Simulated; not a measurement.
TaS2:

```xyz
6
Lattice="3.3385 0.0000 0.0000 -1.6693 2.8912 0.0000 0.0000 0.0000 12.5511" Properties=species:S:1:pos:R:3 pbc="T T T"
Ta    0.0000    0.0000    9.4133
Ta    0.0000    0.0000    3.1378
S     0.0000    1.9275    4.6874
S     1.6693    0.9637   10.9630
S     1.6693    0.9637    7.8637
S     0.0000    1.9275    1.5881
```

The cell is a database's computed one.

| Property | Result |
| --- | --- |
| Program | unnamed code |
| Task | relaxation of cell and atoms |
| Functional | PBEsol |
| Potentials or basis | built-in PAW |
| Cutoff | 420 eV (not typed: the program's choice for these potentials) |
| k mesh | 9 × 9 × 3 |
| Occupations | fermi-dirac, width 0.05 eV |
| Spin | no spin polarisation |

At the start: volume 20.19 Å³/atom.

Question: Where does the relaxation end?

Answer: It ends after 6 steps and the volume is 18.92 Å³/atom (-6.3 %); space group P6_3/mmc (No. 194, to 0.05 Å).

The path:
```tsv
step	energy change (eV)	largest force (eV/Å)	volume (Å³)
1	0.0000	0.0670	121.15
2	-0.0429	0.0747	115.82
3	-0.0464	0.0166	113.86
4	-0.0469	0.0017	113.43
5	-0.0469	0.0035	113.51
6	-0.0461	0.0034	113.51
```

Final structure:
```
Ta S
1.0
     3.29378    0.00000    0.00000
    -1.64689    2.85250    0.00000
     0.00000    0.00000   12.08118
Ta S
2 4
Direct
  0.00000 0.00000 0.75000
  0.00000 0.00000 0.25000
  0.33333 0.66667 0.37905
  0.66667 0.33333 0.87905
  0.66667 0.33333 0.62095
  0.33333 0.66667 0.12095
```

Caveat: the plane-wave basis is chosen anew once the cell has moved, so the energies of steps on either side of that aren't comparable; this functional lacks dispersion, which binds the layers, so the pressure and a relaxed spacing across them are unreliable; the PAW data sets come from PBE, with cores solved anew for the run's functional, which leaves a small shift of forces and pressure.

The PBEsol cell relaxation behind this (6 atoms in its input) needed 13 s on 2 threads of Arm Neoverse V2, with a peak memory of 0.42 GiB. The command was `dft run input.yaml --threads 2 --pin off --max-ram 5120MiB --backend cpu --events-out ev --progress --plain --runs-dir out`. The host was shared with other jobs. The program was a development build.
